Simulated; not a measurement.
A 5-atom cell of NaMgF3 (Pm-3m) from a materials database at its r2SCAN geometry, run in a plane-wave code at 2 levels of theory. Calculated for a static, non-magnetic cell.

The LDA input:
```yaml
crystal:
  lattice:
    - [3.8868830493, 0.0, 0.0]
    - [0.0, 3.8868830493, 0.0]
    - [0.0, 0.0, 3.8868830493]
  atoms:
    - { symbol: Na, position: [0.0, 0.0, 0.0] }
    - { symbol: Mg, position: [0.5, 0.5, 0.5] }
    - { symbol: F, position: [0.5, 0.5, 0.0] }
    - { symbol: F, position: [0.5, 0.0, 0.5] }
    - { symbol: F, position: [0.0, 0.5, 0.5] }
kpoints:
  mp_grid: { grid: [6, 6, 6] }
  band_path:
    path: [[0.0, 0.0, 0.0], [0.0, 0.5, 0.0], [0.5, 0.5, 0.0], [0.5, 0.5, 0.5]]
    npoints: 1
hamiltonian:
  xc: lda
scf:
  occupations: { method: fixed }
  n_extra_bands: 5
output:
  forces: true
  stress: true
  eigenvalues: true
  write_density: true
  write_potential: true
  elf: true
  volumetric_format: npy
```

Main results, then, where recorded, the levels near the gap in eV from the Fermi energy (columns number the bands from 0), one row a point of the path (Γ, X, M, R):
```
Crystal: 5 atoms, lattice volume = 58.722 Å³
Symmetry: 48 space group operations
Space group: Pm-3m (ITA 221)
```
```
Basis set: ecut = 420 eV, 1189 PW (Γ)
k-points: 20 of 216
SCF converged after 7 iterations
Free energy (F): -5757.270975 eV
Fermi energy:    1.530112 eV
--- Stress (GPa, compression-positive) ---
       -3.417013       0.000000       0.000000
        0.000000      -3.417013       0.000000
        0.000000       0.000000      -3.417013
  P = ⅓ Tr σ = -3.4170 GPa (-34.170 kbar)
```
```tsv
band_16	band_17	band_18	band_19	band_20	band_21	band_22
-0.699	-0.467	-0.467	-0.467	5.855	13.314	13.314
-1.128	-0.924	-0.552	-0.552	8.866	9.301	14.779
-1.231	-1.117	-1.117	-0.013	10.464	11.077	11.077
-1.219	0.000	0.000	0.000	10.172	12.832	12.832
```

The LDA gap is indirect, 5.86 eV (R to Γ), below the direct gap of 6.32 eV at Γ.

DDH-PBE0. Against the first input these blocks differ (the band path and keys that only write files left aside):
```yaml
crystal:
  host: atoms
kpoints:
  mp_grid: { grid: [4, 4, 4] }
hamiltonian:
  xc:
    exchange: pbe
    correlation: pbe
    exx: { coeff: inverse_dielectric }
```

```
ε∞ on k-mesh 4×4×4 of a primitive cell: xx 1.9440, yy 1.9440, zz 1.9440; 3/Tr ε∞, of that cell with its empty space = 0.5143981035932744
Basis set: ecut = 420 eV, 1189 PW (Γ)
k-points: 10 of 64
Exchange kernel: α = 0.5144, full range, Wigner–Seitz truncation, v(0) = 8284.4905 eV·Å³, q-mesh 4×4×4
hybrid outer 1: dexx = +9.104e-2 eV, tail = 1.56e-3 eV
hybrid outer 2: dexx = +2.133e-5 eV, tail = 3.14e-6 eV, Δε = 1.58e-2 eV
hybrid outer 3: dexx = +4.836e-8 eV, tail = 1.97e-8 eV, Δε = 5.87e-4 eV, ΔF = 2.64e-26 eV/Å
hybrid SCF converged: 3 outer / 15 inner (+2 warm-up)
Free energy (F): -5844.662553 eV
Fermi energy:    -2.475208 eV
--- Stress (GPa, compression-positive) ---
       -1.676024       0.000000       0.000000
        0.000000      -1.676024       0.000000
        0.000000       0.000000      -1.676024
  P = ⅓ Tr σ = -1.6760 GPa (-16.760 kbar)
```
```tsv
band_16	band_17	band_18	band_19	band_20	band_21	band_22
-0.774	-0.450	-0.450	-0.450	12.343	19.895	19.895
-1.200	-0.988	-0.570	-0.570	15.476	15.990	21.599
-1.242	-1.193	-1.193	-0.012	17.237	17.856	17.856
-1.231	0.000	0.000	0.000	16.859	19.797	19.797
```

DDH-PBE0 gives an indirect gap of 12.34 eV, from R to Γ; the least direct gap is 12.79 eV at Γ. The mean pressure is -1.7 GPa (compression positive), so DDH-PBE0 would shrink the cell's volume. (The program warns that its thresholds are loose for a hybrid's stress.)

The hybrids run on coarser meshes, which limits their stresses and small splittings of levels.

Totals of different functionals can't be compared.

The meshes of the hybrids are coarse, so their gaps aren't converged to the digits shown.

Timing: 6 timed runs behind this (inputs of 5 atoms) took 1.4 to 90 s of wall time each (median 4.9 s), on 2 threads of AMD EPYC 7R13 (Zen 3), plus one NVIDIA H100 GPU for one of the runs. Among them: LDA single point, 1.4 s on 2 threads; PBE band structure, 1.9 s on 2 threads; PBE relaxation, 3.3 s on 2 threads; r2SCAN relaxation, 8.9 s on 2 threads. The times give a sense of scale, and aren't a controlled comparison. The machines were shared, and the program was a development build.
